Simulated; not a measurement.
# CdTe (P6_3mc): convergence with k mesh

Aim: find how far k mesh must go before the results for CdTe settle, at r2SCAN. This setting moves, with any that are tied to it; all else stays.

Everything below comes from runs of the program. Logs are shortened: lines on timing, memory, paths and dates and some standing lists are left out, and cuts for length are marked.

## 1. The crystal as given

It takes space group P6_3mc (No. 186, hexagonal). Conventional cell: a = 4.633 Å, b = 4.633 Å, c = 7.602 Å, α = 90.00°, β = 90.00°, γ = 120.00°. Te (site symmetry 3m) is surrounded by 4 Cd at 2.84 to 2.85 Å. Cd (site symmetry 3m) is surrounded by 4 Te at 2.84 to 2.85 Å.

Measurements of this composition are mostly on another form, of space group No. 216.

## 2. With k mesh 2 × 2 × 1

Contents of input.yaml:

```yaml
crystal:
  lattice:
    - [4.6332671542, 0.0, 0.0]
    - [-2.3166335771, 4.012527058, 0.0]
    - [0.0, 0.0, 7.60243218]
  atoms:
    - { symbol: Te, position: [0.6666666667, 0.3333333333, 0.87463544] }
    - { symbol: Te, position: [0.3333333333, 0.6666666667, 0.37463544] }
    - { symbol: Cd, position: [0.6666666667, 0.3333333333, 0.50036456] }
    - { symbol: Cd, position: [0.3333333333, 0.6666666667, 0.00036456] }
hamiltonian:
  xc: r2scan
  pseudopotentials: { kind: nc, accuracy: standard }
kpoints:
  mp_grid: { grid: [2, 2, 1] }
scf:
  occupations: { method: cold, width: 0.05 }
output:
  forces: true
  stress: true
  eigenvalues: true
```

Potentials or basis: PseudoDojo standard (PBE files).

Run with:

```bash
dft run input.yaml --threads 2 --pin off --max-ram 5632MiB --backend cpu --events-out ev --progress --plain --runs-dir out
```

Output:

```text
Warning: hamiltonian.xc reads the kinetic-energy density τ on the library's norm-conserving files, and those of Te, Cd were made for PBE. This build holds files of Te, Cd that were made for r²SCAN, which a deck under this functional can read where it names no table (hamiltonian.pseudopotentials.accuracy or source), types no xc_functional and has no exact exchange, max_exx_coeff or level of output.embedding that keeps them out. To compare such runs, type hamiltonian.pseudopotentials: {kind: paw, frozen_core: stored} on both or, where PAW refuses one, {kind: nc, accuracy: standard}
Warning: RAYON_NUM_THREADS=2 ignored (pool sized by the plan → 2); use --threads N
Engine: dft, aarch64-unknown-linux-gnu
Pseudopotentials: kind: nc
Pseudopotential: Te, nc, valence charge 16, recommended cutoff 1120 eV (normal), Te.nc.paw (PseudoDojo's, or run here from an input of PseudoDojo's; its table is named by hamiltonian.pseudopotentials.accuracy)
Pseudopotential: Cd, nc, valence charge 20, recommended cutoff 1387.780699 eV (normal), Cd.nc.paw (PseudoDojo's, or run here from an input of PseudoDojo's; its table is named by hamiltonian.pseudopotentials.accuracy)
Functional definition: r2SCAN
  parameter k0 = 0.174
  parameter k1 = 0.065
  parameter a1 = 4.9479
  exchange = r2scan_x(k0 = k0, k1 = k1, a1 = a1)
  correlation = r2scan_c
Crystal: 4 atoms, lattice volume = 141.338 Å³
Basis set: ecut = 1387.780699 eV, 16589 PW (Γ), exchange–correlation on 240×240×384 points (64 copies of the dense FFT grid, shifted against one another)
Bands: 44, of which v1, the nominal top of the filled ones, is band 36 counted from 1 (35 counted from 0)
Symmetry: 12 space group operations
Space group: P63mc (ITA 186), of the structure as read, at distance tolerance 5.2e-5 Å
k-points: 2 of 4
Non-local potential: Te, projectors of the file, l = 0: 3, l = 1: 2, l = 2: 2, l = 3: 2
Non-local potential: Cd, projectors of the file, l = 0: 2, l = 1: 2, l = 2: 2
Initial density: superposition of atomic densities (chi_scale 0.1, normalization cell, long waves kept (reshape's long-wave potential 0.00 eV rms))
Initial wavefunctions: pseudopotential atomic-orbital guess
[... 12 lines left out ...]
SCF 1 converged in 9 iterations: F = -15407.686311 eV  dr2 = 4.58e-9
SCF converged after 9 iterations
Stability not checked: this state was not tested for a lower state beside it, because cold or Methfessel-Paxton smearing, or corrected tetrahedra, fill the levels in a way that the test cannot read (fill_not_monotonic; see scf.lower_state_search)
Free energy (F): -15407.686311 eV
Harris-Foulkes:  -15407.686311 eV  (|F-HF|=7.62e-10)
Internal energy: -15407.686311 eV  (E = F + TS)
E sigma→0 (E₀):  -15407.686311 eV
Fermi energy:    7.376070 eV
Step filling:    the computed levels leave a gap of 0.9323 eV = 18.6 smearing widths at the electron count; against every level under it full and every level over it empty, smearing changes F+E_penalty+E_count by -6.09e-41 meV and its σ→0 estimate by -1.20e-37 meV
--- Per-component energies (eV) ---
  E_band       = -1667.426935
  E_kinetic    = 6460.560732
  E_local      = -15247.087610  (includes V_loc(G=0)·N_el)
  E_nonlocal   = -1361.464413
  E_hartree    = 5277.414818
  E_xc         = -2822.524308
  E_vxc        = -2247.365169  (∫ρ·V_xc dr)
  E_vtau       = 173.102401  (kinetic-family band-sum trace: ∫τ·v_τ [+ j·A + Jᵃ·Aᵃ] dr)
  E_ewald      = -7714.585530
  E_smearing   = 0.000000  (= −TS)
  E_closure    = 0.000000  (closes the sum)
  Σ components = -15407.686311   (vs F -15407.686311, Δ=0.00e0)
--- Forces (eV/Å), atoms counted from 1 ---
  atom   1  Te    -0.00000000     0.00000000    -0.16778165
  atom   2  Te     0.00000000    -0.00000000    -0.16778165
  atom   3  Cd    -0.00000000     0.00000000     0.16782249
  atom   4  Cd     0.00000000    -0.00000000     0.16782249
  max |Σ_I F_I| component: 8.17e-5 eV/Å
--- Stress (GPa, compression-positive) ---
        2.659654       0.000000      -0.000000
        0.000000       2.659654       0.000000
       -0.000000       0.000000      -3.393298
  P = ⅓ Tr σ = 0.6420 GPa (6.420 kbar)
--- Band table (eV) ---
  k-point 0: bands = ["-98.6968", "-98.6968", "-58.6196", "-58.6195", "-58.6070", "-58.6070", "-58.6069", "-58.6069", "-29.1281", "-29.1280", "-29.1091", "-29.1091", "-29.1088", "-29.1088", "-29.0785", "-29.0785", "-29.0785", "-29.0785", "-4.6028", "-4.2378", "-1.6583", "-1.6422", "-1.6422", "-1.5973", "-1.5973", "-1.4289", "-1.4289", "-1.4012", "-1.4012", "-1.0912", "2.5728", "6.1257", "6.1257", "6.8125", "6.8739", "6.8739", "7.8061", "8.7842", "11.8928", "11.8928", "12.1335", "13.0812", "13.0812", "14.4786"]
  k-point 1: bands = ["-98.6968", "-98.6968", "-58.6196", "-58.6195", "-58.6070", "-58.6070", "-58.6070", "-58.6070", "-29.1278", "-29.1278", "-29.1093", "-29.1092", "-29.1091", "-29.1087", "-29.0786", "-29.0785", "-29.0780", "-29.0779", "-4.2400", "-4.1278", "-1.5991", "-1.5878", "-1.5097", "-1.5056", "-1.4727", "-1.4435", "-1.4066", "-1.3859", "-1.1020", "-0.9387", "2.6420", "3.2002", "4.2895", "5.1043", "5.5346", "6.1336", "9.6276", "9.8015", "11.2575", "12.5055", "12.7514", "13.5070", "14.5861", "15.5760"]
```

Wall time 10 s (2 threads of Arm Neoverse V1, shared host); peak memory 1.5 GiB.

What came out:

| Quantity | Value |
| --- | --- |
| Free energy | -15407.6863 eV |
| Pressure | 0.6 GPa |
| Largest force | 0.168 eV/Å |
| Band gap on the k mesh | 0.93 eV, direct |

## 3. With k mesh 3 × 3 × 2

input.yaml: that of step 2 with these lines changed.

```diff
@@ -14,3 +14,3 @@
 kpoints:
-  mp_grid: { grid: [2, 2, 1] }
+  mp_grid: { grid: [3, 3, 2] }
 scf:
```

Potentials or basis: PseudoDojo standard (PBE files).

Run with:

```bash
dft run input.yaml --threads 2 --pin off --max-ram 5632MiB --backend cpu --events-out ev --progress --plain --runs-dir out
```

Wall time 24 s (2 threads of Arm Neoverse V1, shared host); peak memory 1.5 GiB.

Results:

- Free energy: -15408.5184 eV
- Pressure: -0.2 GPa
- Largest force: 0.056 eV/Å
- Band gap on the k mesh: 0.97 eV, direct

## 4. With k mesh 4 × 4 × 2

input.yaml: that of step 3 with these lines changed.

```diff
@@ -14,3 +14,3 @@
 kpoints:
-  mp_grid: { grid: [3, 3, 2] }
+  mp_grid: { grid: [4, 4, 2] }
 scf:
```

Run with:

```bash
dft run input.yaml --threads 2 --pin off --max-ram 5632MiB --backend cpu --events-out ev --progress --plain --runs-dir out
```

Run time: 25 s. Hardware: 2 threads of Arm Neoverse V1, shared host; peak memory 1.5 GiB.

What came out:

```yaml
Free_energy: -15408.6859 eV
Pressure: -0.5 GPa
Largest_force: 0.015 eV/Å
Band_gap_on_the_k_mesh: 0.98 eV, direct
```

## 5. With k mesh 5 × 5 × 3

input.yaml: that of step 4 with these lines changed.

```diff
@@ -14,3 +14,3 @@
 kpoints:
-  mp_grid: { grid: [4, 4, 2] }
+  mp_grid: { grid: [5, 5, 3] }
 scf:
```

Run with:

```bash
dft run input.yaml --threads 2 --pin off --max-ram 5632MiB --backend cpu --events-out ev --progress --plain --runs-dir out
```

Wall time 34 s (2 threads of Arm Neoverse V1, shared host); peak memory 1.5 GiB.

What came out:

* Free energy: -15408.7231 eV
* Pressure: -0.5 GPa
* Band gap on the k mesh: 0.98 eV, direct

## 6. With k mesh 6 × 6 × 3

input.yaml: that of step 5 with these lines changed.

```diff
@@ -14,3 +14,3 @@
 kpoints:
-  mp_grid: { grid: [5, 5, 3] }
+  mp_grid: { grid: [6, 6, 3] }
 scf:
```

Potentials or basis: PseudoDojo standard (PBE files).

Run with:

```bash
dft run input.yaml --threads 2 --pin off --max-ram 5632MiB --backend cpu --events-out ev --progress --plain --runs-dir out
```

Run time: 49 s. Hardware: 2 threads of Arm Neoverse V1, shared host; peak memory 1.6 GiB.

Results (log left out):

```yaml
Free_energy: -15408.7330 eV
Pressure: -0.5 GPa
Band_gap_on_the_k_mesh: 0.99 eV, direct
```

## 7. With k mesh 8 × 8 × 4

input.yaml: that of step 6 with these lines changed.

```diff
@@ -14,3 +14,3 @@
 kpoints:
-  mp_grid: { grid: [6, 6, 3] }
+  mp_grid: { grid: [8, 8, 4] }
 scf:
```

Run with:

```bash
dft run input.yaml --threads 2 --pin off --max-ram 5632MiB --backend cpu --events-out ev --progress --plain --runs-dir out
```

Wall time 87 s (2 threads of Arm Neoverse V1, shared host); peak memory 1.8 GiB.

It converged, with:

- Free energy: -15408.7391 eV
- Pressure: -0.5 GPa
- Largest force: 0.004 eV/Å
- Band gap on the k mesh: 0.99 eV, direct

## 8. With k mesh 9 × 9 × 5

input.yaml: that of step 7 with these lines changed.

```diff
@@ -14,3 +14,3 @@
 kpoints:
-  mp_grid: { grid: [8, 8, 4] }
+  mp_grid: { grid: [9, 9, 5] }
 scf:
```

Run with:

```bash
dft run input.yaml --threads 2 --pin off --max-ram 5632MiB --backend cpu --events-out ev --progress --plain --runs-dir out
```

Run time: 2 min. Hardware: 2 threads of Arm Neoverse V1, shared host; peak memory 1.9 GiB.

It converged, with:

| Quantity | Value |
| --- | --- |
| Free energy | -15408.7397 eV |
| Pressure | -0.5 GPa |
| Largest force | 0.004 eV/Å |
| Band gap on the k mesh | 0.99 eV, direct |

## 9. With k mesh 11 × 11 × 6

input.yaml: that of step 8 with these lines changed.

```diff
@@ -14,3 +14,3 @@
 kpoints:
-  mp_grid: { grid: [9, 9, 5] }
+  mp_grid: { grid: [11, 11, 6] }
 scf:
```

Potentials or basis: PseudoDojo standard (PBE files).

Run with:

```bash
dft run input.yaml --threads 2 --pin off --max-ram 5632MiB --backend cpu --events-out ev --progress --plain --runs-dir out
```

Wall time 3.6 min (2 threads of Arm Neoverse V1, shared host); peak memory 2.3 GiB.

Results (log left out):

```yaml
Free_energy: -15408.7399 eV
Pressure: -0.5 GPa
Largest_force: 0.004 eV/Å
Band_gap_on_the_k_mesh: 0.99 eV, direct
```

## 10. Summary

```tsv
k mesh	energy less the tightest run, at zero smearing (meV/atom)	pressure (GPa)	largest force (eV/Å)	gap on the mesh (eV)	SCF cycles	CPU time (s)	peak memory (GiB)
2 × 2 × 1	263.41	0.64	0.168	0.932	9	20	1.5
3 × 3 × 2	55.38	-0.19	0.056	0.969	9	47	1.5
4 × 4 × 2	13.51	-0.47	0.015	0.982	8	48	1.5
5 × 5 × 3	4.21	-0.51	0.001	0.985	8	67	1.5
6 × 6 × 3	1.73	-0.53	0.002	0.986	8	97	1.6
8 × 8 × 4	0.20	-0.53	0.004	0.987	8	170	1.8
9 × 9 × 5	0.07	-0.53	0.004	0.987	8	240	1.9
11 × 11 × 6	0.00	-0.53	0.004	0.987	8	430	2.3
```

Against the tightest run, the energy stays within 1 meV/atom from 8 × 8 × 4 on; the pressure stays within 0.1 GPa from 4 × 4 × 2 on; the largest force stays within 0.005 eV/Å from 5 × 5 × 3 on; the gap on the mesh stays within 0.01 eV from 4 × 4 × 2 on. Meshes of other sizes hit other points, so gaps and Fermi surfaces needn't settle smoothly. The tightest run that finished is the yardstick and may itself not be fully converged.

Caveats: the meta-GGA runs on potentials made for a GGA; odd divisions of the mesh miss points on the zone boundary, where band edges often lie, so the gap on the mesh can be too wide; the potentials were made for another functional, which shifts forces and pressure; spin-orbit coupling is left out, which moves the levels of the heavy elements.
